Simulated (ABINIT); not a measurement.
A run of ABINIT 10.8.3 (patched build) is set up as follows.

The input run.abi:

```
# Pseudopotentials
pp_dirpath "./"
pseudos "Gd.LDA_PW-JTH.xml, Zn.LDA_PW-JTH.xml"

# Structure
acell 6.8370291189 6.8370291189 6.8370291189
rprim
     1.0000000000     0.0000000000     0.0000000000
     0.0000000000     1.0000000000     0.0000000000
     0.0000000000     0.0000000000     1.0000000000
ntypat 2
znucl 64 30
natom 2
typat 1 2
chkprim 0
chksymtnons 0
tolsym 1.0e-6
xred
            0.0            0.0            0.0
            1/2            1/2            1/2

# Plane-wave basis
ecut 22.0
pawecutdg 44.0
ecutsm 0.5

# k points
kptopt 1
ngkpt 5 5 5
nshiftk 1
shiftk 0.0 0.0 0.0

# Exchange and correlation
ixc 7

# Bands and occupations
nband 24
occopt 3
tsmear 0.05 eV

# Spin
nsppol 2
spinat
     0.0000000000     0.0000000000     7.0000000000
     0.0000000000     0.0000000000     0.0000000000

# SCF cycle
nstep 80
tolvrs 1.0e-10

# Output
iomode 3
prteig 0
prtebands 0
prtwf 0
prtden 0

# Relaxation
ionmov 2
optcell 2
ntime 50
tolmxf 2.0e-5
dilatmx 1.08
```

Potentials or basis: JTH PAW LDA v2.0.

Run with:

```bash
$ abinit run.abi > log 2>&1
```

Task: Predict the band gap on the k mesh.

Result: None (metal or under the smearing width).

Task: Predict the relaxed volume.

Result: 20.57 Å³/atom.

Task: Predict the net moment.

Result: 0.14 μB per cell.

Task: Estimate the relaxed cell.

Result: a = 3.452 Å, b = 3.452 Å, c = 3.452 Å, α = 90.00°, β = 90.00°, γ = 90.00°.

The path:
| step | energy change (eV) | largest force (eV/Å) | pressure (GPa) | volume (Å³) |
| --- | --- | --- | --- | --- |
| 1 | 0.0000 | 0.0000 | -6.10 | 47.36 |
| 2 | -0.0314 | 0.0000 | -5.36 | 46.48 |
| 3 | 6.6593 | 0.0000 | -0.15 | 41.24 |
| 4 | 6.6593 | 0.0000 | 0.05 | 41.11 |
| 5 | 6.6593 | 0.0000 | 0.00 | 41.14 |

Caveat: spin-orbit coupling is left out, which moves the levels of the heavy elements; the volume moved by -13 % from the deposited cell, more than functionals usually miss; the moment fell far below its start of 7 μB, so a state of higher moment may lie lower in energy; without U or exact exchange the f levels are misplaced, which can close gaps and shift moments and volumes. The state reached can hang on the start; a lower one may exist.

The LDA cell relaxation behind this (2 atoms in its input) needed 6.7 min of wall time on one thread of Arm Neoverse V1. The host was shared with other jobs.
